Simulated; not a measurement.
Varying the input for MnSb

All trials start from this input:

```yaml
crystal:
  lattice:
    - [0.0, 2.795016, 2.795016]
    - [2.795016, 0.0, 2.795016]
    - [2.795016, 2.795016, 0.0]
  atoms:
    - { symbol: Mn, position: [0.0, 0.0, 0.0], spin: 4.0 }
    - { symbol: Sb, position: [0.5, 0.5, 0.5] }
basis:
  ecutwfc: 420
kpoints:
  mp_grid: { grid: [4, 4, 4] }
hamiltonian:
  xc: pbe
scf:
  occupations: { method: gaussian, width: 0.1 }
  lower_state_search: "off"
output:
  forces: true
  stress: true
  eigenvalues: true
  populations: true
magnetization:
  spin_polarized: true
```

Command:

```bash
dft run input.yaml --threads 1 --pin off --max-ram 1331MiB --backend cpu --events-out ev --progress --plain --runs-dir out
```

The run converges in 10 SCF iterations on 8 irreducible k-points: pressure -0.17 GPa, no gap, cell moment 3.81 μB.

Settings here are deliberately varied, not converged. Each trial's input is given as a difference from the reference's; energies are extrapolated to zero smearing where there is one, and pressure is positive in compression.

Question: Trial 1 (volume scaled):

```diff
 crystal:
   lattice:
-    - [0.0, 2.795016, 2.795016]
-    - [2.795016, 0.0, 2.795016]
-    - [2.795016, 2.795016, 0.0]
+    - [0.0, 2.6814592385, 2.6814592385]
+    - [2.6814592385, 0.0, 2.6814592385]
+    - [2.6814592385, 2.6814592385, 0.0]
   atoms:
-    - { symbol: Mn, position: [0.0, 0.0, 0.0], spin: 4.0 }
-    - { symbol: Sb, position: [0.5, 0.5, 0.5] }
+    - { symbol: Mn, position: [0.0, 0.0, 0.0], spin: 4.18 }
+    - { symbol: Sb, position: [0.5, 0.5, 0.5], spin: -0.12 }
-basis:
-  ecutwfc: 420
+basis: {}
 hamiltonian:
-  xc: pbe
+  xc: lda
 scf:
+  mixing:
+    algorithm: anderson
+    beta: 0.038
+    ndim: 12
+    globalisation: backtrack
+  initial_density: { chi_scale: 0, normalization: atom }
+  max_iter: 98
```

What happens?

Answer: The run stops unconverged after 98 SCF iterations:

```text
Error: did not converge after 98 iterations: onsite_residual = 7.96e-2 (threshold 1.00e-7), under the density mixer `anderson`; raise `scf.max_iter`, which need not help a stalled SCF, or adjust the mixing (`scf.mixing`) or, under a smearing, its width (`scf.occupations.width`, in either direction: another width is another result) …
```

Next try, with these keys changed back:

```diff
 crystal:
   lattice:
-    - [0.0, 2.6814592385, 2.6814592385]
-    - [2.6814592385, 0.0, 2.6814592385]
-    - [2.6814592385, 2.6814592385, 0.0]
+    - [0.0, 2.795016, 2.795016]
+    - [2.795016, 0.0, 2.795016]
+    - [2.795016, 2.795016, 0.0]
```

The run converges in 20 SCF iterations on 8 irreducible k-points: pressure -6.75 GPa, no gap, cell moment 3.81 μB. It warns that the state wasn't tested for a lower one.

Question: Trial 2:

```diff
 crystal:
   atoms:
-    - { symbol: Mn, position: [0.0, 0.0, 0.0], spin: 4.0 }
-    - { symbol: Sb, position: [0.5, 0.5, 0.5] }
+    - { symbol: Mn, position: [0.0, 0.0, 0.0], spin: 4.18 }
+    - { symbol: Sb, position: [0.5, 0.5, 0.5], spin: -0.12 }
 scf:
-  occupations: { method: gaussian, width: 0.1 }
+  occupations: { method: fixed, width: 0.1 }
+  convergence: { dr2_threshold: tight }
+  max_iter: 80
```

What happens?

Answer: The program refuses the input:

```text
Error: YAML parse error: error: line 18 column 33: expected `<number> [<unit>]`, got `tight`
```

Next try, with these keys changed back:

```diff
 scf:
-  convergence: { dr2_threshold: tight }
```

The program refuses the input:

```text
Error: inconsistent input (scf.occupations.method, magnetization): a σ = 0 step fill (method: fixed, or a smearing width below the step floor) with no hard lock on the total moment puts the same N_el/2 bands in each spin channel, which gives a total moment of zero, but the starting moments sum to +4.0600 μB …
```

Question: Trial 3:

```diff
 crystal:
   atoms:
-    - { symbol: Mn, position: [0.0, 0.0, 0.0], spin: 4.0 }
+    - { symbol: Mn, position: [0.0, 0.0, 0.0], spin: 5.0 }
 hamiltonian:
+  dispersion: d4
 output:
-  forces: true
-  stress: true
+  forces: false
+  stress: false
```

How does this run end?

Answer: The run converges in 11 SCF iterations on 8 irreducible k-points: no gap, cell moment 3.81 μB.

Question: Trial 4:

```diff
 crystal:
   atoms:
-    - { symbol: Mn, position: [0.0, 0.0, 0.0], spin: 4.0 }
-    - { symbol: Sb, position: [0.5, 0.5, 0.5] }
+    - { symbol: Mn, position: [0.0, 0.0, 0.0], spin: 4.18 }
+    - { symbol: Sb, position: [0.5, 0.5, 0.5], spin: -0.12 }
 basis:
-  ecutwfc: 420
+  ecutwfc: 260
 kpoints:
-  mp_grid: { grid: [4, 4, 4] }
+  mp_grid: { grid: [4, 4, 4], shift: [0.25, 0.25, 0.25] }
```

What happens?

Answer: The run converges in 12 SCF iterations on 20 irreducible k-points: energy 769 meV per atom above the reference, pressure 2.12 GPa, no gap, cell moment 3.88 μB. It warns that the cutoff lies under the recommended one, 420 eV for these potentials; that the mesh lowers the symmetry.

Question: Trial 5:

```diff
 crystal:
   atoms:
-    - { symbol: Mn, position: [0.0, 0.0, 0.0], spin: 4.0 }
+    - { symbol: Mn, position: [0.0, 0.0, 0.0] }
 scf:
-  lower_state_search: "off"
 output:
-  populations: true
-magnetization:
-  spin_polarized: true
```

What happens?

Answer: The run converges in 6 SCF iterations on 8 irreducible k-points: energy 760 meV per atom above the reference, pressure -13.76 GPa, no gap.

Question: Trial 6:

```diff
 crystal:
   atoms:
-    - { symbol: Mn, position: [0.0, 0.0, 0.0], spin: 4.0 }
-    - { symbol: Sb, position: [0.5, 0.5, 0.5] }
+    - { symbol: Mn, position: [0.0, 0.0, 0.0], spin: 4.18 }
+    - { symbol: Sb, position: [0.5, 0.5, 0.5], spin: -0.12 }
 kpoints:
-  mp_grid: { grid: [4, 4, 4] }
+  mp_grid: { grid: [2, 2, 2] }
 hamiltonian:
+  hubbard: { sites: [{ species: Sb, l: d, u_eff: -3.0 }] }
 scf:
+  max_iter: 61
```

How does this run end?

Answer: The run converges in 15 SCF iterations on 3 irreducible k-points: pressure -7.06 GPa, no gap, cell moment 3.25 μB. Under a U the state reached may not be the lowest.

Question: Trial 7:

```diff
 crystal:
   atoms:
-    - { symbol: Mn, position: [0.0, 0.0, 0.0], spin: 4.0 }
-    - { symbol: Sb, position: [0.5, 0.5, 0.5] }
+    - { symbol: Mn, position: [0.0, 0.0, 0.0], spin: 4.18 }
+    - { symbol: Sb, position: [0.5, 0.5, 0.5], spin: -0.12 }
 basis:
-  ecutwfc: 420
+  ecutwfc: "12 Ha"
+  ecutrho_ratio: 8
 kpoints:
-  mp_grid: { grid: [4, 4, 4] }
+  mp_grid: { grid: [2, 2, 2], shift: [0.25, 0.25, 0.25] }
 hamiltonian:
+  dispersion: none
 scf:
+  max_iter: 300
```

How does this run end?

Answer: The run converges in 12 SCF iterations on 4 irreducible k-points: pressure -4.82 GPa, no gap, cell moment 3.27 μB. It warns that the cutoff lies under the recommended one, 420 eV for these potentials; that the mesh lowers the symmetry.

Question: Trial 8:

```diff
 crystal:
   atoms:
-    - { symbol: Mn, position: [0.0, 0.0, 0.0], spin: 4.0 }
-    - { symbol: Sb, position: [0.5, 0.5, 0.5] }
+    - { symbol: Mn, position: [0.0, 0.0, 0.0], spin: 4.18 }
+    - { symbol: Sb, position: [0.5, 0.5, 0.5], spin: -0.12 }
 scf:
-  occupations: { method: gaussian, width: 0.1 }
+  occupations: { method: tetrahedron_uncorrected }
```

What happens?

Answer: The run converges in 13 SCF iterations on 8 irreducible k-points: energy 141 meV per atom above the reference, pressure 0.58 GPa, no gap, cell moment 3.82 μB. It warns that the printed bands weren't solved further after the SCF.

Question: Trial 9:

```diff
 crystal:
   atoms:
-    - { symbol: Mn, position: [0.0, 0.0, 0.0], spin: 4.0 }
-    - { symbol: Sb, position: [0.5, 0.5, 0.5] }
+    - { symbol: Mn, position: [0.0, 0.0, 0.0], spin: 4.18 }
+    - { symbol: Sb, position: [0.5, 0.5, 0.5], spin: -0.12 }
 kpoints:
-  mp_grid: { grid: [4, 4, 4] }
+  mp_grid: { grid: [2, 2, 2] }
```

How does this run end?

Answer: The run converges in 15 SCF iterations on 3 irreducible k-points: energy 157 meV per atom above the reference, pressure -7.01 GPa, no gap, cell moment 3.25 μB.

Question: Trial 10:

```diff
 crystal:
   atoms:
-    - { symbol: Mn, position: [0.0, 0.0, 0.0], spin: 4.0 }
-    - { symbol: Sb, position: [0.5, 0.5, 0.5] }
+    - { symbol: Mn, position: [0.0, 0.0, 0.0], spin: 4.18 }
+    - { symbol: Sb, position: [0.5, 0.5, 0.5], spin: -0.12 }
 kpoints:
-  mp_grid: { grid: [4, 4, 4] }
+  mp_grid: { grid: [2, 3, 1], shift: [0.25, 0.25, 0.25] }
 hamiltonian:
-  xc: pbe
+  xc: rpbe
+  hubbard: { sites: [{ species: Mn, l: d, u: 7.0, j: 0.96 }] }
```

What happens?

Answer: The run converges in 12 SCF iterations on 6 irreducible k-points: pressure 12.96 GPa, no gap, cell moment 4.33 μB. It warns that the count of filled bands differs between k-points; that the mesh lowers the symmetry.

Cost: 11 of the runs behind this (inputs of 2 atoms; 1 unconverged or failed) lasted 1.8 to 15 s of wall time each (median 3.8 s), on one thread (processor not recorded). Among them: PBE single point (6 runs), 1.8 to 4.5 s each; PBE+D4 single point, 3.8 s; PBE+U single point, 4.4 s; LDA single point, 5.2 s; RPBE+U single point, 7 s. The times give a sense of scale, and aren't a controlled comparison. The program was a development build.
